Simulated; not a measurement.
Mo3S4: Field gradients at the nuclei

The cell is an entry of the Crystallography Open Database (COD) whose atoms were relaxed with PBE, the cell held.

Space group R-3:H (No. 148); a = 9.2000, c = 10.8800 Å, γ = 120.00°.

| site | Wyckoff | site symmetry | x | y | z |
| --- | --- | --- | --- | --- | --- |
| Mo | 18f | 1 | 0.8225 | 0.8385 | 0.3894 |
| S7 | 6c | 3. | 0.0000 | 0.0000 | 0.2194 |
| S9 | 18f | 1 | 0.9690 | 0.6825 | 0.4182 |

One atom of each set is listed; the run and its k-mesh use a cell of 14 atoms with edges of 6.43, 6.43, 6.43 Å.

All values are calculated (DFT, PBE, plane waves and PAW, scalar-relativistic, 420 eV cutoff, Γ-centred 6×6×6 k-points, Fermi–Dirac smearing 0.05 eV), not measured.

V_zz is the principal component of the electric field gradient with the largest magnitude, η = (V_xx − V_yy)/V_zz and C_Q = eQV_zz/h. ν_Q = 3|C_Q|/[2I(2I − 1)].

⁹⁵Mo: I = 5/2, Q = -22.00 mb; 33S: I = 3/2, Q = -69.40 mb. Quadrupole moments are those of Pyykkö's year-2017 table.

Task: Give the quadrupolar parameters of the distinct sites.

Result: 

```tsv
site	atoms	first shell	C_Q (MHz)	η	ν_Q (MHz)
Mo	6	5 S at 2.42–2.45 Å; also 2 Mo at 2.71 Å	-1.26	0.61	0.190
S7	2	3 Mo at 2.42 Å	1.99	0.00	0.997
S9	6	4 Mo at 2.42–2.45 Å	7.15	0.88	3.58
```

An axis of threefold or higher order runs through S7, so V_zz lies along it and η is zero.

With no gap above 0.1 eV, as in a metal, the gradients can converge slowly in k. Without spin–orbit coupling (the program notes it for Mo) the gradients can shift by some per cent, and by up to a factor of two, as the program warns.

The relaxation (3 steps) took 46 s of wall time (2.8 min of CPU time) and 1.3 GiB at its peak, on 4 threads of Intel Xeon Platinum 8259CL CPU @ 2.50GHz (Skylake/Cascade Lake) (x86_64; 16 cores open to the job, memory cap 8.0 GiB, no GPU), a shared host with a load of 0.7 a core.
